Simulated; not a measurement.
# La3In: the effect of functional

La3In:

```
La In
1.0
     5.11000    0.00000    0.00000
     0.00000    5.11000    0.00000
     0.00000    0.00000    5.11000
La In
3 1
Direct
  0.50000 0.50000 0.00000
  0.50000 0.00000 0.50000
  0.00000 0.50000 0.50000
  0.00000 0.00000 0.00000
```

Alike in all runs:

- Program: an electronic-structure code
- Task: band structure
- Potentials or basis: all-electron LAPW, scalar-relativistic
- Cutoff: 121 eV (chosen from the basis error)
- Basis error allowed: 0.002 eV/atom
- k mesh: 5 × 5 × 5
- Occupations: fermi-dirac, width 0.05 eV
- Spin: no spin polarisation

```tsv
functional	pressure (GPa)
PBEsol	-3.1
LDA	?
r2SCAN	-0.7
```

Q: What does the run with functional LDA give?

A: Pressure -4.6 GPa.

Time and hardware: 3 timed runs behind this (inputs of 4 atoms) took 3.8 to 5.4 s of wall time each, on 4 threads of Intel Xeon 6975P-C (Granite Rapids). The hosts were shared, and the program was a development build.
